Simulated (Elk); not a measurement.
**Momentum density of MgTe (P6_3mc)**

```
CELL_PARAMETERS angstrom
4.52000 0.00000 0.00000
-2.26000 3.91443 0.00000
0.00000 0.00000 7.33000
ATOMIC_POSITIONS crystal
Mg 0.33333 0.66667 0.00000
Mg 0.66667 0.33333 0.50000
Te 0.33333 0.66667 0.38500
Te 0.66667 0.33333 0.88500
```

Computed, not measured; unless marked otherwise by LDA, all-electron APW+lo in Elk 11.2.3 with local patches, scalar-relativistic. k mesh 6×6×4, Fermi-Dirac smearing of 0.027 eV, RKmax 7.5. Cell and positions are as listed in the database, not relaxed.

The momentum density of the 52 electrons in bands (cores left out) is summed up to 8 bohr⁻¹ and integrated over planes: J(p) = ∬ ρ(p) d²p⊥, in electrons a cell per bohr⁻¹, impulse approximation, no correlation correction.

What are the directional profiles (Cartesian directions)?

```json
{"p (bohr⁻¹)": "0.00", "J[x]": "18.767", "J[y]": "18.767", "J[z]": "18.625"}
{"p (bohr⁻¹)": "0.25", "J[x]": "17.880", "J[y]": "17.755", "J[z]": "17.775"}
{"p (bohr⁻¹)": "0.50", "J[x]": "14.578", "J[y]": "14.753", "J[z]": "14.858"}
{"p (bohr⁻¹)": "0.75", "J[x]": "10.513", "J[y]": "10.305", "J[z]": "10.299"}
{"p (bohr⁻¹)": "1.00", "J[x]": "7.377", "J[y]": "7.491", "J[z]": "7.472"}
{"p (bohr⁻¹)": "1.25", "J[x]": "6.369", "J[y]": "6.375", "J[z]": "6.362"}
{"p (bohr⁻¹)": "1.50", "J[x]": "5.637", "J[y]": "5.634", "J[z]": "5.651"}
{"p (bohr⁻¹)": "1.75", "J[x]": "4.962", "J[y]": "4.964", "J[z]": "4.981"}
{"p (bohr⁻¹)": "2.00", "J[x]": "4.314", "J[y]": "4.301", "J[z]": "4.286"}
{"p (bohr⁻¹)": "2.25", "J[x]": "3.655", "J[y]": "3.649", "J[z]": "3.618"}
{"p (bohr⁻¹)": "2.50", "J[x]": "3.027", "J[y]": "3.039", "J[z]": "3.038"}
{"p (bohr⁻¹)": "2.75", "J[x]": "2.490", "J[y]": "2.488", "J[z]": "2.510"}
{"p (bohr⁻¹)": "3.00", "J[x]": "2.003", "J[y]": "2.003", "J[z]": "2.014"}
{"p (bohr⁻¹)": "3.25", "J[x]": "1.587", "J[y]": "1.593", "J[z]": "1.585"}
{"p (bohr⁻¹)": "3.50", "J[x]": "1.258", "J[y]": "1.254", "J[z]": "1.241"}
{"p (bohr⁻¹)": "3.75", "J[x]": "0.979", "J[y]": "0.977", "J[z]": "0.974"}
{"p (bohr⁻¹)": "4.00", "J[x]": "0.753", "J[y]": "0.755", "J[z]": "0.759"}
```

How many electrons have |p| along the first direction under 4 bohr⁻¹, and how large is the anisotropy?

Twice the area under J[x] is 48.19 (the cutoff trims the planes, and the coarse grid in p adds an error of a per cent or so) of 52; the rest lies at higher momentum, in the tails that orthogonality to the cores and any tightly bound shells give, or beyond the cutoff. Against J[x], the largest difference is J[z] − J[x] near p = 0.50, 0.281, or 1.5 % of J(0).

What does TB-mBJ change at p = 0?

J[x](0) goes from 18.767 to 18.606.

Limits of these numbers: this read-out of Elk was held against a second program or published values on a few crystals only; momentum cutoff trims the tails of tight shells.

Run times: of two timed runs behind this (inputs of 4 atoms), the shorter took 3 min of wall time and the longer 3.2 min, on 2 threads of Intel Xeon 6975P-C (Granite Rapids). Launch command: `OMP_NUM_THREADS=2 elk`. The hosts were shared, so the times are rough.
